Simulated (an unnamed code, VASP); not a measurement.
ZrSiO4 (Zircon) in VASP and in the unnamed code

```
Zr Si O
1.0
    -3.30350    3.30350    2.99100
     3.30350   -3.30350    2.99100
     3.30350    3.30350   -2.99100
Zr Si O
2 2 8
Direct
  0.99566 0.99453 0.99486
  0.73653 0.24579 0.49790
  0.49394 0.49507 0.00085
  0.24482 0.74850 0.50570
  0.68408 0.49568 0.81706
  0.24707 0.93549 0.31940
  0.67973 0.86437 0.18450
  0.63167 0.93568 0.70006
  0.07510 0.38991 0.32499
  0.50851 0.32425 0.19213
  0.06089 0.75163 0.69304
  0.14529 0.33006 0.82989
```

Change from the starting cell: atoms moved at random, drawn with an rms of 0.05 Å.

Alike in both runs: task single point; functional PBE; k mesh 6 × 6 × 6; occupations fermi-dirac, width 0.05 eV; no spin polarisation.

|  | VASP | unnamed code |
| --- | --- | --- |
| version | VASP 6.6.1 | unnamed code |
| potentials or method | VASP PAW PBE potentials, release 64 (Zr_sv, Si, O) | unnamed-code PAW |
| plane-wave cutoff (eV) | 520 | 420 |
| valence electrons in the cell | 80 | 80 |

|  | VASP | unnamed code | unnamed code less VASP |
| --- | --- | --- | --- |
| gap on the k mesh at the Fermi level (eV) | 4.80 | 4.80 | +0.002 |
| least direct gap on the mesh (eV) | 5.08 | 5.08 | -0.003 |
| pressure (GPa) | 7.0 | 6.7 | -0.34 |
| largest component of the traceless stress (GPa) | 1.28 | 1.24 | -0.036 |
| rms of the force components (eV/Å) | 1.061 | 1.050 | -0.0110 |

Atom by atom the forces differ by 0.024 eV/Å (rms over components). The functional is the same, so the differences come from potentials, cutoffs and numerics.

Caveats: the pressure holds a Pulay correction of +0.7 GPa for the finite cutoff (unnamed code). A k mesh can miss the band edges.

Cost of the runs:

- unnamed code: 18 s of wall time on 4 threads of an Arm Neoverse V1, started by `dft run input.yaml --threads 4 --pin off --max-ram 10240MiB --backend cpu --events-out ev --progress --plain --runs-dir out`.

Each time is that of a single run on a host shared with other jobs, which can slow it. A time includes anything else that the run computed. The unnamed code was a development build. These times show the scale of the cost.
